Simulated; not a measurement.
Method: DFT PBE, scalar-relativistic, plane waves, PAW. All cells share a 420 eV cutoff and Γ-centred k meshes spaced about 0.3 Å⁻¹ or finer (0.25 for metals, 2π included). Collinear spin where magnetic atoms keep a moment.

All energies are static (0 K, no zero-point motion).

Two relaxed structures of GdTaO₄:

A. (ferromagnetic moments up to 6.8 μB)

```
Gd Ta O
1.0
     3.52387   -3.63892    0.00000
     3.52387    3.63892    0.00000
     0.00000    0.00000    3.25517
Gd Ta O
1 1 4
Direct
  0.50000 0.50000 0.00000
  0.00000 0.00000 0.50000
  0.82494 0.17506 0.00000
  0.27775 0.27775 0.50000
  0.72225 0.72225 0.50000
  0.17506 0.82494 0.00000
```

B. (ferromagnetic moments up to 6.8 μB)

```
Gd Ta O
1.0
     5.19748    0.00000    0.00000
     0.00000    5.58267    0.00000
    -0.63114    0.00000    5.34952
Gd Ta O
2 2 8
Direct
  0.00000 0.76747 0.25000
  0.00000 0.23253 0.75000
  0.50000 0.31071 0.25000
  0.50000 0.68929 0.75000
  0.74788 0.09096 0.39507
  0.25212 0.09096 0.10493
  0.72770 0.43454 0.00400
  0.27230 0.43454 0.49600
  0.25212 0.90904 0.60493
  0.74788 0.90904 0.89507
  0.72770 0.56546 0.50400
  0.27230 0.56546 0.99600
```

Question: Which is lower in energy, and by how much?

Answer: B is lower, by 158 meV/atom. A has Gd and Ta ordered on rutile sites, space group Cmmm (No. 65), 13.9 Å³/atom and a gap of 2.57 eV on its mesh; B has space group P2/c (No. 13), 12.9 Å³/atom and a gap of 3.33 eV. Counting O atoms around Gd and Ta (those within 1.25 times the shortest such distance or 1.15 times the sum of covalent radii, 1.27 where that leaves under three; a plus sign parts nearer from farther groups), A has Gd 6, Ta 6 and B has Gd 8, Ta 4+2. The denser one is the lower, and pressure would at first widen the difference. Both come from trial cells of a structure search. B has the structure into which a cell as deposited in COD relaxes.

Spin–orbit coupling, which can matter for Ta, is left out. Kohn–Sham gaps at this level usually fall short of measured ones. The 4f shell of Gd is treated without a Hubbard U, which places its levels poorly. The magnetic state reached may not be the lowest. With atoms moved at random, B came back. A had no clear such test and can be a saddle point. Some types were kept out of the candidates beforehand, so the set may lack a known form.

Timing: 3 of the runs behind this (PBE cell relaxation; inputs of 6 to 12 atoms) needed 3 to 10 min of wall time each, on one thread of Intel Xeon at 2.7 GHz. Launch command: `dft run input.yaml --threads 1 --pin off --max-ram 2560MiB --backend cpu --events-out ev --progress --plain --runs-dir out`. The hosts were shared, and the program was a development build.
